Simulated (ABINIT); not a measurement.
**PIr2: single point with PBE**

Crystal: PIr2.

```
CELL_PARAMETERS angstrom
0.00000 2.76750 2.76750
2.76750 0.00000 2.76750
2.76750 2.76750 0.00000
ATOMIC_POSITIONS crystal
Ir 0.75000 0.75000 0.75000
Ir 0.25000 0.25000 0.25000
P 0.00000 0.00000 0.00000
```

```json
{"Program": "ABINIT 10.8.3 (patched build)", "Task": "single point", "Functional": "PBE", "Potentials or basis": "JTH PAW PBE v2.0", "Cutoff": "544 eV", "k mesh": "3 × 3 × 3", "Occupations": "fermi-dirac, width 0.05 eV", "Spin": "no spin polarisation"}
```

The pressure is 9.2 GPa and the band gap on the k mesh is none (metal or under the smearing width). The valence electrons inside the program's atomic spheres are Ir 13.76; P 1.55.

Levels at points of the mesh, in eV from the Fermi level:
```
           k point  band 15  band 16  band 17  band 18  band 19  band 20
(0.00, 0.00, 0.00)    -1.19    -0.20     0.99     0.99     3.79     3.79
```

It took 9.5 s on 1 thread of Arm Neoverse V1 (shared host), peak memory 0.12 GiB.

Caveat: the k mesh is coarse (spacing up to 0.66 Å⁻¹), so the values aren't converged. Spin-orbit coupling is left out, which matters for the levels of Ir.
